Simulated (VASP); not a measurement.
# GeSe (Pnma) in VASP: notebook, part 2 of 2

VASP 6.6.1.

### Step 3. Single point, PBE

INCAR

```
SYSTEM = GeSe
  PREC = Accurate
  ENCUT = 520
  EDIFF = 1E-7
  ISMEAR = 0
  SIGMA = 0.015
  LREAL = .False.
  LASPH = .True.
  NELM = 80
  ALGO = Normal
  ISIF = 2
  LWAVE = .False.
  LCHARG = .False.
  GGA = PE
  NBANDS = 50
```

KPOINTS

```
regular mesh
0
Gamma
  3 7 6
  0 0 0
```

POSCAR

```
GeSe
1.0
   10.7900000000      0.0000000000      0.0000000000
    0.0000000000      3.8200000000      0.0000000000
    0.0000000000      0.0000000000      4.3800000000
Se Ge
4 4
Direct
    0.1480000000      0.2500000000      0.5030000000
    0.6480000000      0.2500000000      0.9970000000
    0.3520000000      0.7500000000      0.0030000000
    0.8520000000      0.7500000000      0.4970000000
    0.8790000000      0.2500000000      0.1060000000
    0.3790000000      0.2500000000      0.3940000000
    0.6210000000      0.7500000000      0.6060000000
    0.1210000000      0.7500000000      0.8940000000
```

Potentials or basis: VASP PAW PBE potentials, release 64 (Se, Ge_d).

The run is started by

```
$ cat potpaw_PBE.64/Se/POTCAR potpaw_PBE.64/Ge_d/POTCAR > POTCAR
$ mpirun -np 1 vasp_std > vasp.out
```

OUTCAR:

```text
SYSTEM = GeSe
   PREC = Accurate
   ENCUT = 520
   EDIFF = 1E-7
   ISMEAR = 0
   LREAL = .False.
   LASPH = .True.
   NELM = 80
   ISIF = 2
   GGA = PE

 ion  position               nearest neighbor table
   1  0.148  0.250  0.503-   6 2.54   8 2.58   8 2.58
   2  0.648  0.250  0.997-   5 2.54   7 2.58   7 2.58
   3  0.352  0.750  0.003-   8 2.54   6 2.58   6 2.58
   4  0.852  0.750  0.497-   7 2.54   5 2.58   5 2.58
   5  0.879  0.250  0.106-   2 2.54   4 2.58   4 2.58
   6  0.379  0.250  0.394-   1 2.54   3 2.58   3 2.58
   7  0.621  0.750  0.606-   4 2.54   2 2.58   2 2.58
   8  0.121  0.750  0.894-   3 2.54   1 2.58   1 2.58

  LATTYP: Found a simple orthorhombic cell.
 ALAT       =     3.8200000000
 B/A-ratio  =     1.1465968586
 C/A-ratio  =     2.8246073298

  Lattice vectors:

 A1 = (   0.0000000000,   3.8200000000,   0.0000000000)
 A2 = (   0.0000000000,   0.0000000000,   4.3800000000)
 A3 = (  10.7900000000,   0.0000000000,   0.0000000000)

Analysis of symmetry for initial positions (statically):
=====================================================================
 Subroutine PRICEL returns:
 Original cell was already a primitive cell.

 Routine SETGRP: Setting up the symmetry group for a
 simple orthorhombic supercell.

 Subroutine GETGRP returns: Found  8 space group operations
 (whereof  2 operations were pure point group operations)
 out of a pool of  8 trial point group operations.

The static configuration has the point symmetry S_2 .
 The point group associated with its full space group is D_2h.

Analysis of symmetry for dynamics (positions and initial velocities):
=====================================================================
 Subroutine PRICEL returns:
 Original cell was already a primitive cell.

 Routine SETGRP: Setting up the symmetry group for a
 simple orthorhombic supercell.

 Subroutine GETGRP returns: Found  8 space group operations
 (whereof  2 operations were pure point group operations)
 out of a pool of  8 trial point group operations.

The dynamic configuration has the point symmetry S_2 .
 The point group associated with its full space group is D_2h.

 Subroutine INISYM returns: Found  8 space group operations
 (whereof  2 operations are pure point group operations),
 and found     1 'primitive' translations

----------------------------------------------------------------------------------------

                                     Primitive cell

  volume of cell :     180.5340

  direct lattice vectors                    reciprocal lattice vectors
    10.790000000  0.000000000  0.000000000     0.092678406  0.000000000  0.000000000
     0.000000000  3.820000000  0.000000000     0.000000000  0.261780105  0.000000000
     0.000000000  0.000000000  4.380000000     0.000000000  0.000000000  0.228310502

  length of vectors
    10.790000000  3.820000000  4.380000000     0.092678406  0.261780105  0.228310502

  position of ions in fractional coordinates (direct lattice)
     0.148000000  0.250000000  0.503000000
     0.648000000  0.250000000  0.997000000
     0.352000000  0.750000000  0.003000000
     0.852000000  0.750000000  0.497000000
     0.879000000  0.250000000  0.106000000
     0.379000000  0.250000000  0.394000000
[... 46 lines left out ...]
  0.000000  0.285714  0.000000      2.000000
  0.333333  0.285714  0.000000      4.000000
[... 16 lines left out ...]
  0.000000  0.428571  0.333333      4.000000
  0.333333  0.428571  0.333333      8.000000
 [... further k-points ...]
   k-points           NKPTS =     32   k-points in BZ     NKDIM =     32   number of bands    NBANDS=     50
   number of dos      NEDOS =    301   number of ions     NIONS =      8
   total plane-waves  NPLWV =  80640
   dimension x,y,z NGX =    80 NGY =   28 NGZ =   36
   dimension x,y,z NGXF=   160 NGYF=   56 NGZF=   72
   ions per type =               4   4
   NGX,Y,Z   is equivalent  to a cutoff of  12.33, 12.19, 13.66 a.u.
   NGXF,Y,Z  is equivalent  to a cutoff of  24.65, 24.37, 27.33 a.u.
 SYSTEM =  GeSe
   PREC   = accura    normal or accurate (medium, high low for compatibility)
   ISTART =      0    job   : 0-new  1-cont  2-samecut
   ICHARG =      2    charge: 1-file 2-atom 10-const
   ISPIN  =      1    spin polarized calculation?
   LNONCOLLINEAR =      F non collinear calculations
   LSORBIT =      F    spin-orbit coupling
   LASPH  =      T    aspherical Exc in radial PAW
   ENCUT  =  520.0 eV  38.22 Ry    6.18 a.u.  20.06  7.10  8.14*2*pi/ulx,y,z
   NELM   =     80;   NELMIN=  2; NELMDL= -5     # of ELM steps
   EDIFF  = 0.1E-06   stopping-criterion for ELM
   LREAL  =      F    real-space projection
   EDIFFG = 0.1E-05   stopping-criterion for IOM
   NSW    =      0    number of steps for IOM
   IBRION =     -1    ionic relax: 0-MD 1-quasi-New 2-CG
   NFREE  =      0    steps in history (QN), initial steepest desc. (CG)
   ISIF   =      2    stress and relaxation
   ISYM   =      2    0-nonsym 1-usesym 2-fastsym
   POTIM  = 0.5000    time-step for ionic-motion
   TEBEG  =    0.0;   TEEND  =   0.0 temperature during run
   PSTRESS=    0.0 pullay stress
   NELECT =      80.0000    total number of electrons
   NUPDOWN=      -1.0000    fix difference up-down
   EMIN   =  10.00;   EMAX   =-10.00  energy-range for DOS
   EFERMI =   0.00;   METHOD = LEGACY
   ISMEAR =     0;   SIGMA  =   0.01  broadening in eV -4-tet -1-fermi 0-gaus
   EFERMI_NEDOS =   21; number of points for ismear=-14 and -15
   IALGO  =     38    algorithm
   IMIX   =      4    mixing-type and parameters
     AMIX     =   0.40;   BMIX     =  1.00
     AMIX_MAG =   1.60;   BMIX_MAG =  1.00
  volume/ion in A,a.u.               =      22.57       152.29
  Fermi-wavevector in a.u.,A,eV,Ry     =   1.248107  2.358580 21.194766  1.557771
  Thomas-Fermi vector in A             =   2.382209
   LORBIT       =      0    0 simple, 1 ext, 2 COOP (PROOUT), +10 PAW based schemes
   GGA     = PE    functional components
   LHFCALC =     F    Hartree Fock is set to
   AEXX    =    0.0000 exact exchange contribution
   IVDW    =     0    specifies the selected vdW correction
   LEPSILON=     F    determine dielectric tensor
   LRPA    =     F    only Hartree local field effects (RPA)
 non-spin polarized calculation
 Gauss-broadening in eV      SIGMA  =   0.01
  energy-cutoff  :      520.00
  volume of cell :      180.53
 maximum number of plane-waves:      4878
   NGX = 41   NGY = 15   NGZ = 17

 number of electron      80.0000021 magnetization

 Free energy of the ion-electron system (eV)
  ---------------------------------------------------
  ext. energy  EPLUGINS =         0.00000000
  ---------------------------------------------------
  free energy    TOTEN  =       -33.74799548 eV

  energy without entropy =      -33.74799548  energy(sigma->0) =      -33.74799548

 E-fermi :   4.6198     XC(G=0): -10.0200

 val. band max:        4.5477985070   @ k =   0.0000   0.0000   0.3333
 cond. band min:       5.1774743169   @ k =   0.0000   0.0000   0.0000
 fundamental gap:      0.6296758099
 Fermi energy:         4.6198051381

 k-point     1 :       0.0000    0.0000    0.0000
  band No.  band energies     occupation
      1     -20.0324      2.00000
      2     -20.0298      2.00000
      3     -20.0289      2.00000
      4     -20.0276      2.00000
      5     -20.0272      2.00000
      6     -20.0270      2.00000
[... 1261 lines left out ...]
     49       9.5947      0.00000
     50      10.0546      0.00000

 [... further k-points ...]

------------------------ aborting loop because EDIFF is reached ----------------------------------------

  FORCE on cell =-STRESS in cart. coord.  units (eV):
  Direction    XX          YY          ZZ          XY          YZ          ZX
  --------------------------------------------------------------------------------------
  -------------------------------------------------------------------------------------
  Total        4.4268045      3.6803735      2.9982840      0.0000000      0.0000000      0.0000000
  in kB       39.2863791     32.6620590     26.6087474      0.0000000      0.0000000      0.0000000
  external PRESSURE =      32.8523952 kB  Pullay stress =       0.0000000 kB

 VOLUME and BASIS-vectors are now :
 -----------------------------------------------------------------------------
  energy-cutoff  :      520.00
  volume of cell :      180.53
      direct lattice vectors                 reciprocal lattice vectors
    10.790000000  0.000000000  0.000000000     0.092678406  0.000000000  0.000000000
     0.000000000  3.820000000  0.000000000     0.000000000  0.261780105  0.000000000
     0.000000000  0.000000000  4.380000000     0.000000000  0.000000000  0.228310502

 POSITION                                       TOTAL-FORCE (eV/Angst)
 -----------------------------------------------------------------------------------
      1.59692      0.95500      2.20314        -0.260551     -0.000000     -0.040525
      6.99192      0.95500      4.36686        -0.260551      0.000000      0.040525
      3.79808      2.86500      0.01314         0.260551      0.000000     -0.040525
      9.19308      2.86500      2.17686         0.260551     -0.000000      0.040525
      9.48441      0.95500      0.46428         0.212804     -0.000000     -0.040153
      4.08941      0.95500      1.72572         0.212804     -0.000000      0.040153
      6.70059      2.86500      2.65428        -0.212804     -0.000000     -0.040153
      1.30559      2.86500      3.91572        -0.212804      0.000000      0.040153
 -----------------------------------------------------------------------------------
    total drift:                               -0.000000     -0.000000      0.000000

  FREE ENERGIE OF THE ION-ELECTRON SYSTEM (eV)
  ---------------------------------------------------
  free  energy   TOTEN  =       -33.7479954764 eV

  energy  without entropy=      -33.7479954764  energy(sigma->0) =      -33.74799548
```

It took 2.7 min on 1 thread of Intel Xeon Platinum 8488C (Sapphire Rapids), shared host; peak memory 0.38 GiB.

What came out:

```yaml
Free_energy: -33.7480 eV
Pressure: 3.3 GPa
Largest_force: 0.264 eV/Å
Band_gap_on_the_k_mesh: 0.63 eV, indirect (least direct gap 0.73 eV)
```

Forces in eV/Å, atoms in the order of the input:
```
Se  -0.261  0.000 -0.041
Se  -0.261  0.000  0.041
Se   0.261  0.000 -0.041
Se   0.261  0.000  0.041
Ge   0.213  0.000 -0.040
Ge   0.213  0.000  0.040
Ge  -0.213  0.000 -0.040
Ge  -0.213  0.000  0.040
```

Stress tensor (GPa, compression positive):
```
3.93 0.00 0.00
0.00 3.27 0.00
0.00 0.00 2.66
```

Levels at points of the mesh, in eV from the valence-band top:
| k point | band 36 | band 37 | band 38 | band 39 | band 40 | band 41 | band 42 | band 43 | band 44 | band 45 |
| --- | --- | --- | --- | --- | --- | --- | --- | --- | --- | --- |
| (0.00, 0.00, 0.00) | -1.88 | -1.34 | -1.11 | -0.83 | -0.10 | 0.63 | 2.64 | 2.73 | 2.75 | 3.04 |
| (0.00, 0.00, 0.50) | -1.41 | -1.02 | -1.02 | -0.40 | -0.40 | 1.33 | 1.33 | 2.09 | 2.09 | 2.09 |

Caveat: an odd mesh through Γ misses points on the zone boundary, where band edges often lie.

### Step 4. Relaxation of cell and atoms, PBE

INCAR

```
SYSTEM = GeSe
PREC = Accurate ; ENCUT = 580
EDIFF = 1E-6 ; ISMEAR = -1
SIGMA = 0.05 ; LREAL = .FALSE.
LASPH = .TRUE. ; NELM = 80
ALGO = Fast ; ISIF = 3
LWAVE = .FALSE. ; LCHARG = .FALSE.
GGA = PE ; IBRION = 2
NSW = 60 ; EDIFFG = -0.02
```

KPOINTS

```
Automatic mesh
0
G
  3 7 6
  0 0 0
```

POSCAR is that of step 3.

Potentials or basis: VASP PAW PBE potentials, release 64 (Se, Ge).

The run is started by

```
$ cat potpaw_PBE.64/Se/POTCAR potpaw_PBE.64/Ge/POTCAR > POTCAR
$ mpirun -np 1 vasp_std > vasp.out
```

It took 12 min on 1 thread of Intel Xeon Platinum 8488C (Sapphire Rapids), shared host; peak memory 0.42 GiB.

It converged, with:

* Free energy: -33.8451 eV
* Relaxed volume: 24.60 Å³/atom
* Relaxed cell: a = 11.170 Å, b = 3.885 Å, c = 4.535 Å, α = 90.00°, β = 90.00°, γ = 90.00°
* Space group after relaxing (to 0.05 Å): Pnma (No. 62)
* Energy gained by relaxing: 17.0 meV/atom
* Ionic steps: 12
* Pressure after relaxing: 0.0 GPa
* Largest force after relaxing: 0.016 eV/Å
* Band gap on the k mesh: 0.86 eV, indirect (least direct gap 0.91 eV)

Forces on the atoms (eV/Å):
```
Se   0.004  0.000 -0.011
Se   0.004  0.000  0.011
Se  -0.004  0.000 -0.011
Se  -0.004  0.000  0.011
Ge  -0.014  0.000  0.006
Ge  -0.014  0.000 -0.006
Ge   0.014  0.000  0.006
Ge   0.014  0.000 -0.006
```

The path:
| step | energy change (eV) | largest force (eV/Å) | pressure (GPa) | volume (Å³) |
| --- | --- | --- | --- | --- |
| 1 | 0.0000 | 0.2975 | 3.54 | 180.53 |
| 2 | -0.0892 | 0.3441 | -1.15 | 193.88 |
| 3 | -0.1089 | 0.1813 | 0.11 | 189.68 |
| 4 | -0.1165 | 0.1429 | 0.11 | 190.48 |
| 5 | -0.1250 | 0.0737 | 0.10 | 192.31 |
| 6 | -0.1252 | 0.0687 | 0.10 | 192.68 |
| 7 | -0.1289 | 0.0476 | 0.00 | 193.72 |
| 8 | -0.1309 | 0.0370 | -0.12 | 195.18 |
| 9 | -0.1334 | 0.0267 | -0.05 | 195.48 |
| 10 | -0.1358 | 0.0238 | 0.07 | 196.00 |
| 11 | -0.1359 | 0.0270 | 0.12 | 196.17 |
| 12 | -0.1361 | 0.0157 | -0.04 | 196.79 |

Final structure:
```
Se Ge
1.0
    11.16962    0.00000    0.00000
     0.00000    3.88524    0.00000
     0.00000    0.00000    4.53479
Se Ge
4 4
Direct
  0.14748 0.25000 0.50613
  0.64748 0.25000 0.99387
  0.35252 0.75000 0.00613
  0.85252 0.75000 0.49387
  0.87456 0.25000 0.11338
  0.37456 0.25000 0.38662
  0.62544 0.75000 0.61338
  0.12544 0.75000 0.88662
```

Levels at points of the mesh, in eV from the valence-band top:
```tsv
k point	band 17	band 18	band 19	band 20	band 21	band 22	band 23	band 24
(0.00, 0.00, 0.00)	-1.28	-0.95	-0.71	-0.04	0.86	2.65	2.65	2.67
(0.00, 0.00, 0.50)	-0.88	-0.88	-0.34	-0.34	1.36	1.36	2.00	2.00
```

Caveat: an odd mesh through Γ misses points on the zone boundary, where band edges often lie. PBE usually gives volumes a little too large and moduli too small.

### Step 5. Summary

```tsv
task	potentials or basis	cell	cutoff (eV)	smearing	gap on the mesh (eV)	pressure (GPa)	relaxed volume (Å³/atom)	largest force (eV/Å)
relaxation of cell and atoms	VASP PAW PBE potentials, release 54 (Se, Ge)	relaxed	580	fermi-dirac 0.05 eV	0.81	0.0	24.60	0.01
single point	VASP PAW PBE potentials, release 64 (Se, Ge_d)	as given	520	gaussian 0.015 eV	0.63	3.3	-	0.26
relaxation of cell and atoms	VASP PAW PBE potentials, release 64 (Se, Ge)	relaxed	580	fermi-dirac 0.05 eV	0.86	0.0	24.60	0.02
```

Alike in all rows: level PBE; no spin polarisation; k mesh 3 × 7 × 6.

Caveats: an odd mesh through Γ misses points on the zone boundary, where band edges often lie; this functional lacks dispersion, which binds the layers, so the pressure and a relaxed spacing across them are unreliable (some runs).

Total energies depend on the potentials used, so only differences within one code and one set of settings carry meaning.
